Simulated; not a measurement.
Input for the program (plane-wave DFT, PAW):

```yaml
crystal:
  lattice:
    - [0.0, 2.6908946369, 2.6908946369]
    - [2.6908946369, 0.0, 2.6908946369]
    - [2.6908946369, 2.6908946369, 0.0]
  atoms:
    - { symbol: Mn, position: [0.0, 0.0, 0.0], spin: 4.0 }
    - { symbol: Se, position: [0.5, 0.5, 0.5] }
basis:
  ecutwfc: 500
kpoints:
  mp_grid: { grid: [14, 14, 14] }
  band_path:
    path:
      - [[0.0, 0.0, 0.0], [0.5, 0.0, 0.5], [0.625, 0.25, 0.625]]
      - [[0.375, 0.375, 0.75], [0.0, 0.0, 0.0], [0.5, 0.5, 0.5], [0.5, 0.25, 0.75], [0.5, 0.0, 0.5]]
    npoints: 14
hamiltonian:
  xc: r2scan
scf:
  occupations: { method: gaussian, width: 0.1 }
  n_extra_bands: 6
output:
  forces: true
  stress: true
  eigenvalues: true
  populations: true
  dos: { projected: true, de: 0.02, nscf_kmesh: { grid: [21, 21, 21] } }
  bader: true
  write_density: true
  write_potential: true
  elf: true
  volumetric_format: npy
magnetization:
  spin_polarized: true
```

Launched with
```bash
dft run input.yaml --threads 1 --pin off --max-ram 2560MiB --backend cpu --events-out ev --progress --plain --runs-dir out
```

Level of theory: DFT r2SCAN, scalar-relativistic, plane waves, PAW.

From the run's log, abridged (final results; tables in files aren't shown):

```
SCF 1 converged in 17 iterations: F = -9383.813730 eV  dr2 = 5.46e-9
this state was not tested for a lower state beside it, because the mixer in use, unlike msr1, does not test its closes by its own steps (another_mixer; see scf.mixing.algorithm and scf.lower_state_search)
SCF converged after 17 iterations
Magnetization: 4.9586 μB (17.9793 up, 13.0207 down)
Absolute magnetization: 4.9589 μB (∫|ρ↑−ρ↓|, with the PAW one-centre terms)
Spin contamination: 0.0191 ħ² per cell (⟨S²⟩ above its minimum at these occupations)
Per-site moments (μB) at R_I (Å): [(4.47625027, 1.10999403), (0.14878129, 1.10999403)]
Free energy (F): -9383.813730 eV
Harris-Foulkes:  -9383.813730 eV  (|F-HF|=1.46e-9)
Internal energy: -9383.811860 eV  (E = F + TS)
E sigma→0 (E₀):  -9383.812795 eV
Entropy (-TS):   -0.001870 eV (-0.935 meV/atom)
Fermi energy:    11.705815 eV
--- Per-component energies (eV) ---
  E_band       = -663.742493
  E_kinetic    = 419.332862
  E_local      = -4347.988300  (includes V_loc(G=0)·N_el)
  E_nonlocal   = -339.865664
  E_hartree    = 1986.689298
  E_xc         = -206.123838
  E_vxc        = -263.910073  (∫ρ·V_xc dr)
  E_paw        = -3243.734479  (= ΣΔE_a)
  E_vpaw       = -120.508009  (= ΣTr[D̂ρ^β])
  E_aug_tail   = -0.000213  (compensation charges beyond the density's cutoff)
  E_vtau       = 15.821225  (kinetic-family band-sum trace: ∫τ·v_τ [+ j·A + Jᵃ·Aᵃ] dr)
  E_ewald      = -3650.073711
  E_core_change = -2.047813  (= ΣΔE_core)
  E_smearing   = -0.001870  (= −TS)
--- Forces (eV/Å), atoms counted from 1 ---
  atom   1  Mn     0.00000000     0.00000000     0.00000000
  atom   2  Se     0.00000000     0.00000000     0.00000000
--- Stress (GPa, compression-positive) ---
        3.561126       0.000000       0.000000
        0.000000       3.561126       0.000000
        0.000000       0.000000       3.561126
  P = ⅓ Tr σ = 3.5611 GPa (35.611 kbar)
--- Band table (eV; the first three rows and the last of 208) ---
  k-point 0 ↑: bands = ["-74.2890", "-41.7778", "-41.7778", "-41.7778", "-37.0062", "-37.0062", "-36.9963", "-36.9963", "-36.9963", "-3.6934", "7.4271", "7.4271", "7.4271", "7.5105", "7.5105", "9.9675", "9.9675", "9.9675", "13.3014", "20.2471", "20.2471", "20.2471"]
  k-point 1 ↑: bands = ["-74.2889", "-41.7781", "-41.7779", "-41.7779", "-37.0061", "-37.0061", "-36.9963", "-36.9963", "-36.9963", "-3.6428", "7.3731", "7.3924", "7.3924", "7.4676", "7.4676", "9.5634", "10.0828", "10.0828", "13.7415", "19.6498", "20.2377", "20.2377"]
  k-point 2 ↑: bands = ["-74.2889", "-41.7788", "-41.7781", "-41.7781", "-37.0060", "-37.0060", "-36.9963", "-36.9962", "-36.9962", "-3.4955", "7.1379", "7.1706", "7.1706", "7.5078", "7.5078", "8.8424", "10.3732", "10.3732", "14.5813", "18.9086", "19.8996", "19.8996"]
  k-point 103 ↓: bands = ["-68.0325", "-36.9670", "-36.9658", "-36.9594", "-36.9591", "-36.9586", "-35.5482", "-35.5473", "-35.5441", "-1.8719", "6.5469", "7.0401", "7.5094", "13.0662", "13.2988", "13.5151", "13.7453", "13.8611", "17.4638", "19.7298", "19.9977", "20.6626"]
--- Löwdin populations: 2 sites ---
  site symbol q [e]    m [muB]
     0     Mn     13.8825     4.6782
     1     Se     16.9893     0.2398
  spilling = 0.004135 (of n_electrons = 31.000000)
--- Bader charges: 2 sites ---
  site symbol charge [e]  shift [e]    m [muB]
     0     Mn      1.2044     0.0014     4.6247
     1     Se     -1.2044     0.0014     0.3338
  estimated error of the sums over rays = 3.4e-4 e
```

The run converged.

Time: 82 s on 1 thread of Arm Neoverse V1 (shared host), peak memory 0.6 GiB.

The state reached may not be the lowest one. The cell holds one magnetic atom, so it can only be ferromagnetic; an antiferromagnetic order may lie lower.